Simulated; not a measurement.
What a change of settings does to a run on NbRu

The cell comes from COD entry 1538200, which wasn't checked; take it as a given geometry. The listed cell was then made from it by scaling, straining or moving an atom.

First run: DFT, PBE, PAW with the program's default frozen-core files, scalar-relativistic.

Command: `dft run input.yaml --threads 1 --pin off --max-ram 2048MiB --backend cpu --events-out ev --progress --plain --runs-dir out` The run took about 3.7 s on 1 thread of a shared machine.

```yaml
crystal:
  lattice:
    - [2.9392792902, 0.0, 0.0]
    - [0.0, 2.9392792902, 0.0]
    - [0.0, 0.0, 3.3115880003]
  atoms:
    - { symbol: Nb, position: [0.0, 0.0, 0.0] }
    - { symbol: Ru, position: [0.5, 0.5, 0.5] }
kpoints:
  mp_grid: { grid: [11, 11, 10] }
scf:
  occupations: { method: fermi_dirac, width: 0.05 }
hamiltonian:
  xc: pbe
  pseudopotentials: { kind: paw }
output:
  forces: true
  stress: true
  eigenvalues: true
  efg: { contact_densities: true }
  write_density: true
  write_potential: true
  elf: true
  volumetric_format: npy
```

Result: converged; pressure 32.9 GPa; 6 SCF iterations.

Spin polarisation is left out, and whether a magnetic state lies lower isn't shown here.

A second run of a changed input logged this at its end:

```
Error: YAML parse error: `scf.occupations.method` is required: fixed only where the cell keeps a band gap throughout the run, explicit beside scf.occupations.values (under evaluate: without them), else a smearing such as fermi_dirac (scf.occupations.width is optional; its entry in the input reference gives the default)
```

Question: What was wrong with the input?

Answer: No occupation method, by this change (others could give a like log):
```diff
@@ -10,5 +10,5 @@
   mp_grid: { grid: [11, 11, 10] }
 scf:
-  occupations: { method: fermi_dirac, width: 0.05 }
+  max_iter: 60
 hamiltonian:
   xc: pbe
@@ -19,7 +19,3 @@
   eigenvalues: true
   efg: { contact_densities: true }
-  write_density: true
-  write_potential: true
-  elf: true
-  volumetric_format: npy
```
